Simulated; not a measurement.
ScPd3: do energies and stresses tell the same story?

All numbers below come from an electronic-structure code, DFT r2SCAN, scalar-relativistic, plane waves, PAW.

Settings: cutoff 500 eV, Γ-centred mesh 10×10×10 on the computed 4-atom cell, Gaussian smearing of 0.10 eV; no spin polarisation.

Relaxed cell: Pm-3m, a = 3.974 Å, b = 3.974 Å, c = 3.974 Å, α = 90.00°, β = 90.00°, γ = 90.00°, 4 atoms in the primitive cell. Whether it is the stable form of this composition wasn't checked.

Energies at zero smearing and pressures from the stress tensor, at volumes with shape and atoms relaxed:
```tsv
V (Å³/atom)	E − E(first) (meV/atom)	P (GPa)
13.808	0.00	27.84
14.279	-68.33	18.92
14.750	-112.69	11.47
15.221	-137.02	5.23
15.691	-144.54	0.00
16.162	-137.91	-4.38
16.633	-119.47	-8.05
17.260	-79.88	-12.01
```

Task: Check P = −dE/dV between neighbouring volumes, and get the bulk modulus from the pressures alone.

Result: With 1 eV/Å³ = 160.2 GPa:
| middle V (Å³/atom) | −ΔE/ΔV (GPa) | mean P (GPa) |
| --- | --- | --- |
| 14.044 | 23.255 | 23.377 |
| 14.514 | 15.101 | 15.191 |
| 14.985 | 8.280 | 8.347 |
| 15.456 | 2.557 | 2.614 |
| 15.927 | -2.254 | -2.193 |
| 16.397 | -6.276 | -6.216 |
| 16.947 | -10.107 | -10.027 |

The two differ by 0.12 GPa at most. The mean of two end pressures misses the average over a step by about ΔV² P″/12, up to 0.13 GPa here; with that taken off 0.03 GPa remains. The stress is the derivative of the free energy, not of the energy at zero smearing, and with free energies 0.01 GPa remains. Around V = 15.691 Å³/atom, the two neighbours give B = −V ΔP/ΔV = 15.691 × 9.61 / 0.941 = 160.2 GPa, against B0 = 159.3 GPa from the Birch–Murnaghan fit of the energies.

Cost: 9 runs of about 3.5 core-minutes in all, on Arm Neoverse V2 (shared hosts).